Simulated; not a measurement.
# Sn4P3: experiment and calculation

**The experiment to reproduce.**

“Purely anharmonic charge-density wave in the 2D Dirac semimetal SnP”, 2023, arxiv:2309.05847 reports, for a bulk crystal of Sn4P3 at 295 K: lattice constant a 3.971 ± 0.002 Å; lattice constant c 35.397 ± 0.007 Å.

How close the calculation comes is told at the end.

Method: DFT PBE, scalar-relativistic, plane waves, PAW.

Cutoff 420 eV; k points 12×12×12 on the computed 7-atom cell (Γ-centred); Gaussian smearing, width 0.10 eV; no spin polarisation.

Relaxed structure:

```xyz
7
Lattice="2.0055 1.1579 12.0113 -2.0055 1.1579 12.0113 0.0000 -2.3157 12.0113" Properties=species:S:1:pos:R:3 pbc="T T T"
Sn    0.0000    0.0000   25.5896
Sn    0.0000    0.0000   10.4443
Sn    0.0000    0.0000   31.2406
Sn    0.0000    0.0000    4.7933
P     0.0000    0.0000    0.0000
P     0.0000    0.0000   20.5906
P     0.0000    0.0000   15.4432
```

```json
{
  "Space group": "R-3m (No. 166)",
  "Volume per atom": "23.91 Å³",
  "Formation energy from the elements' standard states (uncorrected)": "-0.045 eV/atom",
  "Kohn–Sham band gap": "none (metal)",
  "Density of states at the Fermi level": "1.7 states/eV per cell",
  "Orbital (Löwdin) character within 0.5 eV of the Fermi level": "P 3p 38 %, Sn 5p 35 %, Sn 5s 20 %",
  "Bader charge by site (e)": "Sn (2 in the cell) 0.82, Sn (2 in the cell) 0.56, P (1 in the cell) -0.96, P (2 in the cell) -0.89"
}
```

Against the measured lattice constant a of Sn4P3, 3.971 Å (295 K; “Purely anharmonic charge-density wave in the 2D Dirac semimetal SnP”, 2023, arxiv:2309.05847), the calculated 4.011 Å is off by +1.0 %. Measured lattice constant c of Sn4P3: 35.397 Å (295 K; “Purely anharmonic charge-density wave in the 2D Dirac semimetal SnP”, 2023, arxiv:2309.05847). This calculation gives 36.034 Å (+1.8 %). The calculation is for 0 K without zero-point motion.

It was relaxed from a Materials Project cell. Löwdin shares on free-atom orbitals overweight diffuse shells.

Wall times with 7 atoms in the input, where recorded: PBE single point, 5.3 min; PBE cell relaxation, 12 min. They ran on one thread of Intel Xeon at 2.7 GHz. Launch command: `dft run input.yaml --threads 1 --pin off --max-ram 2560MiB --backend cpu --events-out ev --progress --plain --runs-dir out`. This isn't a like-for-like benchmark. The hosts were shared, and the program was a development build.
